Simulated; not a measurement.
# Si (Fd-3m): further runs

One crystal, Si, is run at these levels: PBE exchange only; tasks: single point, equation of state.

Everything below comes from runs of the program. Logs are shortened: lines on timing, memory, paths and dates and some standing lists are left out, and cuts for length are marked.

## Step 1: The structure

Symmetry: Fd-3m, No. 227, cubic system. Conventional cell: a = 5.444 Å, b = 5.444 Å, c = 5.444 Å, α = 90.00°, β = 90.00°, γ = 90.00°. Around Si (site symmetry -43m) lie 4 Si at 2.36 Å.

## Step 2: Single point, PBE exchange only, spin-orbit coupling, no magnetisation, 18.95 Å³/atom (volume scaled by 0.94)

The input, input.yaml:

```yaml
crystal:
  lattice:
    - [0.0, 2.6662876123, 2.6662876123]
    - [2.6662876123, 0.0, 2.6662876123]
    - [2.6662876123, 2.6662876123, 0.0]
  atoms:
    - { symbol: Si, position: [0.5, 0.5, 0.5] }
    - { symbol: Si, position: [0.75, 0.75, 0.75] }
kpoints:
  mp_grid: { grid: [6, 6, 6] }
scf:
  occupations: { method: fermi_dirac, width: 0.1 }
hamiltonian:
  xc: { exchange: pbe, correlation: none }
  pseudopotentials: { kind: all_electron, lapw: { basis_error: 0.001 } }
magnetization:
  noncollinear: true
  spin_orbit: true
output:
  forces: true
  stress: true
  eigenvalues: true
```

Potentials or basis: all-electron LAPW, relativistic spinors.

Started as:

```console
dft run input.yaml --threads 1 --pin off --max-ram 2560MiB --backend cpu --events-out ev --progress --plain --runs-dir out
```

Output:

```text
Warning: RAYON_NUM_THREADS=1 ignored (pool sized by the plan → 1); use --threads N
LAPW: plane waves up to 7.814 Å⁻¹, error target 1.0e-3 eV per atom; Dirac's equation on spinors; Si in spheres of 1.155 Å, 12 of its electrons in bands (how accurate: hamiltonian.pseudopotentials.lapw.basis_error, Limitations)
Engine: dft, aarch64-unknown-linux-gnu
Pseudopotentials: kind: all_electron
Pseudopotential: Si, LAPW, valence charge 12, lapw/all_electron/dirac/gaussian/Si, Dirac's equation, gaussian nucleus
Functional definition: unnamed
  exchange = pbe_x
  correlation = 0
non-collinear run that drives no moment, with spin-orbit: no starting moment large enough to seed its density (crystal.atoms[].spin), no starting occupations that ask for one, no magnetisation constraint and no magnetic field, so the semilocal B_xc is pinned to zero
Crystal: 2 atoms, lattice volume = 37.910 Å³
Basis set: ecut = 232.6599677197113 eV, 307 PW (Γ), exchange–correlation at level 2
Bands: 32, of which v1, the nominal top of the filled ones, is band 24 counted from 1 (23 counted from 0)
Symmetry: 48 space group operations + 48 with time reversal
Magnetic group: BNS 227.129 (UNI 1631), of the structure as read, at distance tolerance 3.4e-5 Å
k-points: 16 of 216
Non-local potential: Si, projectors of the file, none
Initial density: superposition of atomic densities (chi_scale 0.1, normalization cell)
Initial wavefunctions: plane waves of lowest kinetic energy (no species holds an atomic orbital)
Functional: x = pbe(κ = 0.804, μ = 0.2195149727645171), c = none
iter 1 solved again at ethr=4.67e-3 eV; its pass at ethr=1.00e-1 eV (dr2=1.12e0 eV) is discarded
SCF iter   1: F=—  HF=-15754.742797 eV  |F-HF|=—  |Δ(HF+E_count)|=         —  Δρ=4.98e-2  dr2=1.12e0  dr2_m=0.00e0 (ungated)  ethr=4.67e-3  |M|=0.00e0 ∫|m|=0.00e0 μB  β_m=0.30  ⟨swp⟩=2.2  Hψ=3625  notcnv=0
preconditioner: auto → none  [insulator: Δε(μ)=1.118 eV  Ē_g=9.907 eV  σ=0.100 eV  W_gap=0.99  n_scr=14 (ndim 8)  ℏωp=17.1 eV  f_vac=0.000  D(μ)=0.00/eV (n_scr^D=0)  ε∞_Penn≈4.0]
SCF iter   2: F=—  HF=-15754.645515 eV  |F-HF|=—  |Δ(HF+E_count)|=   9.73e-2  Δρ=3.31e-2  dr2=4.69e-1  dr2_m=0.00e0 (ungated)  ethr=4.67e-3  |M|=0.00e0 ∫|m|=0.00e0 μB  β_m=0.57  ⟨swp⟩=2.1  Hψ=1413  notcnv=0
iter 3 solved again at ethr=4.01e-6 eV; its pass at ethr=1.95e-3 eV (dr2=9.62e-4 eV) is discarded
SCF iter   3: F=—  HF=-15754.599166 eV  |F-HF|=—  |Δ(HF+E_count)|=   4.63e-2  Δρ=2.25e-3  dr2=9.57e-4  dr2_m=0.00e0 (ungated)  ethr=4.01e-6  |M|=0.00e0 ∫|m|=0.00e0 μB  β_m=0.69  ⟨swp⟩=3.0  Hψ=2556  notcnv=0
SCF iter   4: F=—  HF=-15754.600186 eV  |F-HF|=—  |Δ(HF+E_count)|=         —  Δρ=5.33e-4  dr2=6.93e-5  dr2_m=0.00e0 (ungated)  ethr=3.99e-6  |M|=0.00e0 ∫|m|=0.00e0 μB  β_m=0.73  ⟨swp⟩=3.0  Hψ=1424  notcnv=0
the basis was enlarged: its passes take 2.3 MiB over the memory plan, 1 of 1 planned eigensolver slots
SCF iter   5: F=—  HF=-15754.600252 eV  |F-HF|=—  |Δ(HF+E_count)|=   6.60e-5  Δρ=3.00e-5  dr2=1.81e-7  dr2_m=0.00e0 (ungated)  ethr=2.89e-7  |M|=0.00e0 ∫|m|=0.00e0 μB  β_m=0.80  ⟨swp⟩=3.0  Hψ=1359  notcnv=0
SCF iter   6: F=-15754.600253 eV  HF=-15754.600253 eV  |F-HF|=3.05e-8  |Δ(HF+E_count)|=   9.65e-7  Δρ=6.41e-6  dr2=1.07e-8  dr2_m=0.00e0 (ungated)  ethr=7.54e-10  |M|=0.00e0 ∫|m|=0.00e0 μB  ⟨swp⟩=3.0  Hψ=1425  notcnv=0
SCF 1 converged in 6 iterations: F = -15754.600253 eV  dr2 = 1.07e-8
SCF converged after 6 iterations
Magnetization: |M| = 0.0000 μB,  M = (+0.0000, +0.0000, +0.0000) μB
Absolute magnetization: 0.0000 μB (∫|m|)
  site 0: m = (+0.0000, +0.0000, +0.0000) μB, |m| = 0.0000 μB  (R = 1.15 Å)
  site 1: m = (+0.0000, +0.0000, +0.0000) μB, |m| = 0.0000 μB  (R = 1.15 Å)
Free energy (F): -15754.600253 eV
Harris-Foulkes:  -15754.600253 eV  (|F-HF|=3.05e-8)
Internal energy: -15754.599338 eV  (E = F + TS)
E sigma→0 (E₀):  -15754.599796 eV
Entropy (-TS):   -0.000914 eV (-0.457 meV/atom)
Fermi energy:    9.894875 eV
--- Per-component energies (eV) ---
  E_band       = -1418.687892
  E_kinetic    = 15836.437613
  E_xc         = -1107.575577
  E_electrostatic = -30483.461375  (all electrons and nuclei)
  E_smearing   = -0.000914  (= −TS)
  E_closure    = 0.000000  (closes the sum)
  E_atoms      = -15747.056953  (free atoms, spherical and without spin; not in F)
  Σ components = -15754.600253   (vs F -15754.600253, Δ=0.00e0)
  Basis errors (estimates in eV, not in F): energy 4.9e-4 per atom: plane waves 4.6e-4 (2.8e-4 summed), levels above the bands 1.0e-26, relativity 3.6e-8, radial functions 2.7e-5, core shells 1.0e-12; eigenvalues (radial functions only) 8.1e-7; not estimated: angular momenta, meshes, grids; target (lapw.basis_error) 1.0e-3; muffin-tin radii Si 1.155 Å
--- Forces (eV/Å), atoms counted from 1 ---
  atom   1  Si    -0.00000000    -0.00000000     0.00000000
  atom   2  Si     0.00000000     0.00000000    -0.00000000
  max |Σ_I F_I| component: 8.67e-18 eV/Å
--- Stress (GPa, compression-positive) ---
       17.635169      -0.000000      -0.000000
       -0.000000      17.635169       0.000000
       -0.000000       0.000000      17.635169
  P = ⅓ Tr σ = 17.6352 GPa (176.352 kbar)
--- Band table (eV; the first three rows and the last of 16) ---
  k-point 0: bands = ["-123.7481", "-123.7481", "-123.7378", "-123.7378", "-80.3371", "-80.3371", "-80.3162", "-80.3162", "-79.6912", "-79.6912", "-79.6912", "-79.6912", "-79.6696", "-79.6696", "-79.6696", "-79.6696", "-2.7177", "-2.7177", "9.5045", "9.5045", "9.5546", "9.5546", "9.5546", "9.5546", "12.2047", "12.2047", "12.2408", "12.2408", "12.2408", "12.2408", "13.6010", "13.6010"]
  k-point 1: bands = ["-123.7476", "-123.7476", "-123.7383", "-123.7383", "-80.3362", "-80.3362", "-80.3173", "-80.3173", "-79.6917", "-79.6917", "-79.6898", "-79.6898", "-79.6710", "-79.6710", "-79.6692", "-79.6692", "-2.3423", "-2.3423", "7.1564", "7.1564", "9.0622", "9.0622", "9.0949", "9.0949", "12.1728", "12.1728", "12.8824", "12.8824", "12.9068", "12.9068", "15.5596", "15.5596"]
  k-point 2: bands = ["-123.7463", "-123.7463", "-123.7395", "-123.7395", "-80.3337", "-80.3337", "-80.3199", "-80.3199", "-79.6925", "-79.6925", "-79.6859", "-79.6859", "-79.6748", "-79.6748", "-79.6684", "-79.6684", "-1.2856", "-1.2856", "4.1189", "4.1189", "8.4985", "8.4985", "8.5316", "8.5316", "11.6221", "11.6221", "13.1707", "13.1707", "13.1886", "13.1886", "17.7279", "17.7279"]
  k-point 15: bands = ["-123.7429", "-123.7429", "-123.7429", "-123.7429", "-80.3270", "-80.3270", "-80.3268", "-80.3268", "-79.6915", "-79.6915", "-79.6833", "-79.6833", "-79.6773", "-79.6773", "-79.6693", "-79.6693", "1.7145", "1.7145", "1.7196", "1.7196", "5.7903", "5.7903", "5.8026", "5.8026", "12.4593", "12.4593", "12.4653", "12.4653", "16.6139", "16.6139", "16.6242", "16.6242"]
```

Wall time 14 s (1 thread of Arm Neoverse V1, shared host); peak memory 0.28 GiB.

What came out:

* Free energy: -15754.6003 eV
* Pressure: 17.6 GPa
* Band gap on the k mesh: 0.82 eV, indirect (least direct gap 2.65 eV)

## Step 3: Single point, PBE exchange only, spin-orbit coupling, no magnetisation, 19.36 Å³/atom (volume scaled by 0.96)

input.yaml: that of step 2 with these lines changed.

```diff
@@ -2,5 +2,5 @@
   lattice:
-    - [0.0, 2.6662876123, 2.6662876123]
-    - [2.6662876123, 0.0, 2.6662876123]
-    - [2.6662876123, 2.6662876123, 0.0]
+    - [0.0, 2.6850649043, 2.6850649043]
+    - [2.6850649043, 0.0, 2.6850649043]
+    - [2.6850649043, 2.6850649043, 0.0]
   atoms:
```

Potentials or basis: all-electron LAPW, relativistic spinors.

Started as:

```console
dft run input.yaml --threads 1 --pin off --max-ram 2560MiB --backend cpu --events-out ev --progress --plain --runs-dir out
```

Wall time 14 s (1 thread of Arm Neoverse V1, shared host); peak memory 0.28 GiB.

The run converged. Its results:

```
Free energy            : -15754.6820 eV
Pressure               : 14.9 GPa
Band gap on the k mesh : 0.87 eV, indirect (least direct gap 2.64 eV)
```

## Step 4: Single point, PBE exchange only, spin-orbit coupling, no magnetisation, 19.76 Å³/atom (volume scaled by 0.98)

input.yaml: that of step 3 with these lines changed.

```diff
@@ -2,5 +2,5 @@
   lattice:
-    - [0.0, 2.6850649043, 2.6850649043]
-    - [2.6850649043, 0.0, 2.6850649043]
-    - [2.6850649043, 2.6850649043, 0.0]
+    - [0.0, 2.7035831784, 2.7035831784]
+    - [2.7035831784, 0.0, 2.7035831784]
+    - [2.7035831784, 2.7035831784, 0.0]
   atoms:
```

Started as:

```console
dft run input.yaml --threads 1 --pin off --max-ram 2560MiB --backend cpu --events-out ev --progress --plain --runs-dir out
```

Run time: 15 s. Hardware: 1 thread of Arm Neoverse V1, shared host; peak memory 0.28 GiB.

It converged, with:

```yaml
Free_energy: -15754.7508 eV
Pressure: 12.5 GPa
Band_gap_on_the_k_mesh: 0.90 eV, indirect (least direct gap 2.63 eV)
```

## Step 5: Single point, PBE exchange only, spin-orbit coupling, no magnetisation, 20.16 Å³/atom

input.yaml: that of step 4 with these lines changed.

```diff
@@ -2,5 +2,5 @@
   lattice:
-    - [0.0, 2.7035831784, 2.7035831784]
-    - [2.7035831784, 0.0, 2.7035831784]
-    - [2.7035831784, 2.7035831784, 0.0]
+    - [0.0, 2.7218511865, 2.7218511865]
+    - [2.7218511865, 0.0, 2.7218511865]
+    - [2.7218511865, 2.7218511865, 0.0]
   atoms:
```

Started as:

```console
dft run input.yaml --threads 1 --pin off --max-ram 2560MiB --backend cpu --events-out ev --progress --plain --runs-dir out
```

It took 14 s on 1 thread of Arm Neoverse V1, shared host; peak memory 0.28 GiB.

Results (log left out):

| Item | Value |
| --- | --- |
| Free energy | -15754.8078 eV |
| Pressure | 10.2 GPa |
| Band gap on the k mesh | 0.93 eV, indirect (least direct gap 2.62 eV) |

## Step 6: Single point, PBE exchange only, spin-orbit coupling, no magnetisation, 20.57 Å³/atom (volume scaled by 1.02)

input.yaml: that of step 5 with these lines changed.

```diff
@@ -2,5 +2,5 @@
   lattice:
-    - [0.0, 2.7218511865, 2.7218511865]
-    - [2.7218511865, 0.0, 2.7218511865]
-    - [2.7218511865, 2.7218511865, 0.0]
+    - [0.0, 2.7398772164, 2.7398772164]
+    - [2.7398772164, 0.0, 2.7398772164]
+    - [2.7398772164, 2.7398772164, 0.0]
   atoms:
```

Potentials or basis: all-electron LAPW, relativistic spinors.

Started as:

```console
dft run input.yaml --threads 1 --pin off --max-ram 2560MiB --backend cpu --events-out ev --progress --plain --runs-dir out
```

Run time: 14 s. Hardware: 1 thread of Arm Neoverse V1, shared host; peak memory 0.28 GiB.

The run converged. Its results:

- Free energy: -15754.8540 eV
- Pressure: 8.2 GPa
- Band gap on the k mesh: 0.95 eV, indirect (least direct gap 2.61 eV)

## Step 7: Single point, PBE exchange only, spin-orbit coupling, no magnetisation, 20.97 Å³/atom (volume scaled by 1.04)

input.yaml: that of step 6 with these lines changed.

```diff
@@ -2,5 +2,5 @@
   lattice:
-    - [0.0, 2.7398772164, 2.7398772164]
-    - [2.7398772164, 0.0, 2.7398772164]
-    - [2.7398772164, 2.7398772164, 0.0]
+    - [0.0, 2.7576691254, 2.7576691254]
+    - [2.7576691254, 0.0, 2.7576691254]
+    - [2.7576691254, 2.7576691254, 0.0]
   atoms:
```

Started as:

```console
dft run input.yaml --threads 1 --pin off --max-ram 2560MiB --backend cpu --events-out ev --progress --plain --runs-dir out
```

Wall time 15 s (1 thread of Arm Neoverse V1, shared host); peak memory 0.28 GiB.

Results (log left out):

- Free energy: -15754.8906 eV
- Pressure: 6.4 GPa
- Band gap on the k mesh: 0.98 eV, indirect (least direct gap 2.60 eV)

## Step 8: Single point, PBE exchange only, spin-orbit coupling, no magnetisation, 21.37 Å³/atom (volume scaled by 1.06)

input.yaml: that of step 7 with these lines changed.

```diff
@@ -2,5 +2,5 @@
   lattice:
-    - [0.0, 2.7576691254, 2.7576691254]
-    - [2.7576691254, 0.0, 2.7576691254]
-    - [2.7576691254, 2.7576691254, 0.0]
+    - [0.0, 2.7752343705, 2.7752343705]
+    - [2.7752343705, 0.0, 2.7752343705]
+    - [2.7752343705, 2.7752343705, 0.0]
   atoms:
```

Started as:

```console
dft run input.yaml --threads 1 --pin off --max-ram 2560MiB --backend cpu --events-out ev --progress --plain --runs-dir out
```

It took 14 s on 1 thread of Arm Neoverse V1, shared host; peak memory 0.28 GiB.

It converged, with:

```
Free energy            : -15754.9183 eV
Pressure               : 4.7 GPa
Band gap on the k mesh : 1.00 eV, indirect (least direct gap 2.53 eV)
```

## Step 9: Equation of state, PBE exchange only, spin-orbit coupling, no magnetisation

Potentials or basis: all-electron LAPW, relativistic spinors.

No new run: the results of the series are fitted here.

Results:

```
Equilibrium volume : 22.78 Å³/atom (rough: see the caveat)
Bulk modulus       : 64 GPa (rough)
```

Energy against volume, from the lowest point:
```tsv
volume (Å³/atom)	energy (meV/atom)
18.955	159.03
19.358	118.13
19.761	83.75
20.165	55.27
20.568	32.16
20.971	13.88
21.375	0.00
```

Caveat: the minimum lies near or beyond the end of the volumes run.

## Step 10: For comparison

An earlier run on the cell as given: functional PBE; potentials or basis all-electron LAPW, scalar-relativistic; cutoff 218 eV (chosen from the basis error); basis error allowed 0.001 eV/atom; k mesh 8 × 8 × 8; occupations fermi-dirac, width 0.05 eV; no spin polarisation.

- Pressure: 1.3 GPa
- Band gap on the k mesh: 0.63 eV, indirect (least direct gap 2.56 eV)
